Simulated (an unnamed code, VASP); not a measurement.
# Two plane-wave programs on BaO

File INCAR:

```
ALGO = Normal
EDIFF = 1E-7
ENCUT = 520
GGA = PS
ISIF = 2
ISMEAR = 0
LASPH = T
LCHARG = F
LREAL = F
LWAVE = F
NBANDS = 24
NELM = 100
PREC = Accurate
SIGMA = 0.02
```

File KPOINTS:

```
k-points
0
Gamma
  9 9 4
```

POSCAR

```
BaO
1.0
    3.9797797935      0.0000000000      0.0000000000
   -1.9898898967      3.4465904026      0.0000000000
    0.0000000000      0.0000000000      6.7353804201
Ba O
2 2
Direct
    0.3333333300      0.6666666700      0.2500000000
    0.6666666700      0.3333333300      0.7500000000
    0.0000000000      0.0000000000      0.5000000000
    0.0000000000      0.0000000000      0.0000000000
```

Input for the unnamed code:

```yaml
crystal:
  lattice:
    - [3.9797797935, 0.0, 0.0]
    - [-1.9898898967, 3.4465904026, 0.0]
    - [0.0, 0.0, 6.7353804201]
  atoms:
    - { symbol: Ba, position: [0.33333333, 0.66666667, 0.25] }
    - { symbol: Ba, position: [0.66666667, 0.33333333, 0.75] }
    - { symbol: O, position: [0.0, 0.0, 0.5] }
    - { symbol: O, position: [0.0, 0.0, 0.0] }
basis:
  ecutwfc: 420
kpoints:
  mp_grid: { grid: [9, 9, 4] }
hamiltonian:
  xc: pbesol
scf:
  occupations: { method: gaussian, width: 0.02 }
output:
  forces: true
  stress: true
  eigenvalues: true
```

Alike in both runs: task single point; functional PBEsol; k mesh 9 × 9 × 4; occupations gaussian, width 0.02 eV; no spin polarisation.

```csv
,VASP,unnamed code
version,VASP 6.6.1,unnamed code
potentials or method,"VASP PAW PBE potentials, release 64 (Ba_sv, O)","scalar-relativistic, plane waves, PAW"
plane-wave cutoff (eV),520,420
valence electrons in the cell,32,32
```

VASP gave:

- gap on the k mesh at the Fermi level (eV): 2.24
- least direct gap on the mesh (eV): 2.38
- pressure (GPa): -6.9
- largest component of the traceless stress (GPa): 1.60

Question: Which values does the unnamed code return?

Answer: gap on the k mesh at the Fermi level (eV): 2.35; least direct gap on the mesh (eV): 2.43; pressure (GPa): -8.1; largest component of the traceless stress (GPa): 1.64.

Caveats: the PAW data sets were made with another functional, which shifts forces and pressure a little (VASP); spin-orbit coupling is left out, which moves the levels of the heavy elements; an odd mesh through Γ misses points on the zone boundary, where band edges often lie.
